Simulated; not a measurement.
Wanted: the native input for a run.

```
Task                : relaxation of the atoms
Functional          : PBE
Potentials or basis : built-in PAW
Cutoff              : 420 eV (not typed: the program's choice for these potentials)
k mesh              : 6 × 6 × 7
Occupations         : fermi-dirac, width 0.05 eV
Spin                : no spin polarisation
```

Crystal: LiB.

```
B Li
1.0
     3.96961    0.00000    0.00000
    -1.98480    3.47251    0.00000
     0.00000    0.00000    3.09538
B Li
2 2
Direct
  0.00000 0.00000 0.75000
  0.00000 0.00000 0.25000
  0.66667 0.33333 0.75000
  0.33333 0.66667 0.25000
```

The cell comes from a database or a generator and needn't be the stable form of this composition.

The cell isn't the ideal one: strained by -1 %.

These files were run (other wordings do the same):

input.yaml

```yaml
crystal:
  lattice:
    - [3.9696067877, 0.0, 0.0]
    - [-1.9848033939, 3.4725053749, 0.0]
    - [0.0, 0.0, 3.09538022]
  atoms:
    - { symbol: B, position: [0.0, 0.0, 0.75] }
    - { symbol: B, position: [0.0, 0.0, 0.25] }
    - { symbol: Li, position: [0.6666666667, 0.3333333333, 0.75] }
    - { symbol: Li, position: [0.3333333333, 0.6666666667, 0.25] }
hamiltonian:
  xc: pbe
  pseudopotentials: { kind: paw }
kpoints:
  mp_grid: { grid: [6, 6, 7] }
scf:
  occupations: { method: fermi_dirac, width: 0.05 }
output:
  forces: true
  stress: true
  eigenvalues: true
relax:
  f_tol: 0.01
  max_steps: 40
```

Potentials or basis: built-in PAW.

The run is started by

```console
$ dft run input.yaml --threads 2 --pin off --max-ram 5632MiB --backend cpu --events-out ev --progress --plain --runs-dir out
```

Results of the run:

| Quantity | Value |
| --- | --- |
| Energy gained by relaxing | 0.1 meV/atom |
| Ionic steps | 3 |
| Pressure after relaxing | 1.4 GPa |
| Band gap on the k mesh | none (metal or under the smearing width) |

Caveat: the thresholds are loose for stress.

Run time: 2.2 s on 2 threads of Intel(R) Xeon(R) Platinum 8223CL CPU @ 3.00GHz (Skylake/Cascade Lake) (shared host), peak memory 0.36 GiB.
